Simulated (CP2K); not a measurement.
Runs of CP2K 2026.2 on CaF2. It takes space group P4/mmm (No. 123, tetragonal). Conventional cell: a = 3.750 Å, b = 3.750 Å, c = 3.023 Å, α = 90.00°, β = 90.00°, γ = 90.00°. Ca (site symmetry 4/mmm) is surrounded by 8 F at 2.41 Å. Around F (site symmetry mmm) lie 4 Ca at 2.41 Å and 4 F at 2.65 Å. The cell comes from a database or a generator and needn't be the stable form of this composition.

| level | potentials or basis | smearing | EPS_DEFAULT | NGRIDS | points a segment of the path (NPOINTS) | bands added on the path | CUTOFF of the grids | gap on the mesh (eV) | pressure (GPa) |
| --- | --- | --- | --- | --- | --- | --- | --- | --- | --- |
| LDA | GTH_POTENTIALS Ca GTH-PADE-q10, F GTH-PADE-q7; TZVP-MOLOPT-PBE-GTH basis | fermi-dirac 0.1 eV | 1.0E-9 | 5 | 6 | 4 | 750 Ry | (a) | -7.1 |
| PBEsol | POTENTIAL_UZH Ca GTH-PBE-q10, F GTH-PBE-q7; TZVP-MOLOPT-PBE-GTH basis | fermi-dirac 0.0259 eV | 1.0E-10 | 4 | 8 | 4 | 750 Ry | 5.07 | -2.6 |
| r2SCAN | POTENTIAL_UZH Ca GTH-SCAN-q10, F GTH-SCAN-q7; TZVP-MOLOPT-SCAN-GTH basis | fermi-dirac 0.0259 eV | 1.0E-9 | 4 | 10 | 6 | 1100 Ry | (b) | -2.8 |
| TB-mBJ | POTENTIAL_UZH Ca GTH-PBE-q10, F GTH-PBE-q7; TZVP-MOLOPT-PBE-GTH basis | fermi-dirac 0.1 eV | 1.0E-9 | 4 | 6 | 6 | 1100 Ry | 5.59 | - |

Alike in all rows: task band structure; no spin polarisation; cell as given; k mesh 7 × 7 × 9.

Task: Fill in the values left out.

Result: (a) 4.90; (b) 5.78.

Caveats: the basis of atomic orbitals isn't converged, which shifts pressures, moduli and gaps; the potentials were made for another functional, which shifts forces and pressure (some runs); this is a model potential without an energy functional, so only levels have meaning (some runs).

A k mesh can miss the band edges.

Runs at the PBE level aren't shown here.

Wall times with 3 atoms in the input: LDA band structure, 36 s; PBEsol band structure, 46 s; r2SCAN band structure, 72 s; TB-mBJ band structure, 78 s. They ran on one thread of AMD EPYC 7R43 (Zen 3). Launch command: `OMP_NUM_THREADS=1 cp2k.psmp -i caf2_bands.inp -o caf2_bands.out`. This isn't a like-for-like benchmark. The hosts were shared, so the times are rough.
